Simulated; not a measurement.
# SiRu: a hydrostatic pressure series

The task here is to estimate one member of a computed series from the others.

Computed with an electronic-structure code (DFT r2SCAN, scalar-relativistic, plane waves, PAW, unless a step's input says otherwise).

1 further run of the same task is left out (set aside as unsound or not needed).

## The system as given

Symmetry: Pm-3m, No. 221, cubic system. Conventional cell: a = 2.913 Å, b = 2.913 Å, c = 2.913 Å, α = 90.00°, β = 90.00°, γ = 90.00°. Si (site symmetry m-3m) is surrounded by 8 Ru at 2.52 Å. Ru (site symmetry m-3m) has 8 Si at 2.52 Å as nearest neighbours.

Coordinates:

```cif
data_structure
_symmetry_space_group_name_H-M 'P 1'
_symmetry_Int_Tables_number 1
_cell_length_a 2.9130
_cell_length_b 2.9130
_cell_length_c 2.9130
_cell_angle_alpha 90.000
_cell_angle_beta 90.000
_cell_angle_gamma 90.000
_cell_volume 24.72
loop_
_atom_site_label
_atom_site_type_symbol
_atom_site_fract_x
_atom_site_fract_y
_atom_site_fract_z
_atom_site_occupancy
Si1 Si 0.50000 0.50000 0.50000 1
Ru1 Ru 0.00000 0.00000 0.00000 1
```

It goes back to an entry of the Materials Project, which need not be the stable form.

It is the result of an earlier relaxation at this level (volume 12.36 Å³/atom; gap on the mesh: none (metal)).

The first run:

Contents of input.yaml:

```yaml
crystal:
  lattice:
    - [2.9317485515, 0.0, 0.0]
    - [0.0, 2.9317485515, 0.0]
    - [0.0, 0.0, 2.9317485515]
  atoms:
    - { symbol: Si, position: [0.5, 0.5, 0.5] }
    - { symbol: Ru, position: [0.0, 0.0, 0.0] }
basis:
  ecutwfc: 500
kpoints:
  mp_grid: { grid: [14, 14, 14] }
hamiltonian:
  xc: r2scan
scf:
  occupations: { method: gaussian, width: 0.1 }
output:
  forces: true
  stress: true
  eigenvalues: true
relax:
  adjacent_minimum: "off"
  f_tol: 0.008
  max_steps: 50
  cell: { stress_tol: 0.08, p_target: -2.0 }
```

Steps of the session up to this table: Target pressure -2 GPa; Relaxing at 2 GPa; Target pressure 5 GPa; Target pressure 10 GPa; 20 GPa; 40 GPa.

One of the session's tables, all rows but one given; the rest of the session is left out.

Lengths are those of the vectors of the cell that was run:

| P (GPa) | V (Å³/atom) | a (Å) | b (Å) | c (Å) | ΔH (eV/atom) |
| --- | --- | --- | --- | --- | --- |
| -2 | 12.45 | 2.920 | 2.920 | 2.920 | -0.155 |
| 0 | 12.36 | 2.913 | 2.913 | 2.913 | 0.000 |
| 2 | 12.27 | 2.906 | 2.906 | 2.906 | 0.154 |
| 5 | 12.15 | 2.896 | 2.896 | 2.896 | 0.382 |
| 10 | 11.96 | 2.881 | 2.881 | 2.881 | 0.759 |
| 20 | ? | ? | ? | ? | ? |
| 40 | 11.07 | 2.808 | 2.808 | 2.808 | 2.909 |

Q: Estimate the row for P (GPa) = 20 from the others.

Worked estimate for «V (Å³/atom)». A straight line through the neighbours (10, 11.96) and (40, 11.07) gives 11.96 + (11.07 − 11.96) × (20 − 10) / (40 − 10) = 11.66; a parabola fitted to 3 rows on both sides gives 11.62.

As computed: V (Å³/atom): 11.62; a (Å): 2.854; b (Å): 2.854; c (Å): 2.854; ΔH (eV/atom): 1.494. In «V (Å³/atom)» the line misses by +0.04 and the parabola by 0.00.

ΔH is E + PV over the energy at zero pressure; a, b and c are the vectors of the computed cell. 

Limits of these values: Other structures may take over in this range; these runs cannot find them.

Cost: 7 timed runs behind this (inputs of 2 atoms) took 14 to 43 s of wall time each (median 38 s), on one thread of Intel Xeon Platinum 8488C (Sapphire Rapids), where recorded. Among them: r2SCAN cell relaxation, 14 s. Some hosts were shared, and the program was a development build.
